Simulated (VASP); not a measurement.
Wanted: the native input for a VASP 6.6.1 run.

- Task: single point
- Functional: PBE
- Potentials or basis: VASP PAW PBE potentials, release 64 (Li_sv, S)
- Cutoff: 520 eV
- k mesh: 6 × 6 × 6
- Occupations: gaussian, width 0.1 eV
- Spin: no spin polarisation
- Dipole correction: no
- Further INCAR settings: ALGO = Fast; EDIFF = 1e-06; NBANDS = 14

The structure of LiS2 lies in POSCAR:

```
LiS2
1.0
    0.0000000000      2.9024872047      2.9024872047
    2.9024872047      0.0000000000      2.9024872047
    2.9024872047      2.9024872047      0.0000000000
Li S
1 2
Direct
    0.0000000000      0.0000000000      0.0000000000
    0.2500000000      0.2500000000      0.2500000000
    0.7500000000      0.7500000000      0.7500000000
```

The cell isn't the ideal one: O -> S on all its sites, cell and atoms relaxed.

One way to write it, as run:

INCAR

```
SYSTEM = LiS2
PREC = Accurate
ENCUT = 520
EDIFF = 1E-6
ISMEAR = 0
SIGMA = 0.1
LREAL = .FALSE.
LASPH = .TRUE.
NELM = 100
ALGO = Fast
ISIF = 2
LWAVE = .FALSE.
LCHARG = .FALSE.
GGA = PE
NBANDS = 14
```

KPOINTS

```
regular mesh
0
G
  6 6 6
  0 0 0
```

Potentials or basis: VASP PAW PBE potentials, release 64 (Li_sv, S).

Command:

```bash
$ cat potpaw_PBE.64/Li_sv/POTCAR potpaw_PBE.64/S/POTCAR > POTCAR
$ mpirun -np 1 vasp_std > vasp.out
```

Results of the run:

| Property | Result |
| --- | --- |
| Band gap on the k mesh | none (metal or under the smearing width) |

It took 5.3 s on 1 thread of Intel(R) Xeon(R) 6975P-C (Granite Rapids), with other jobs on the host, peak memory 0.16 GiB.
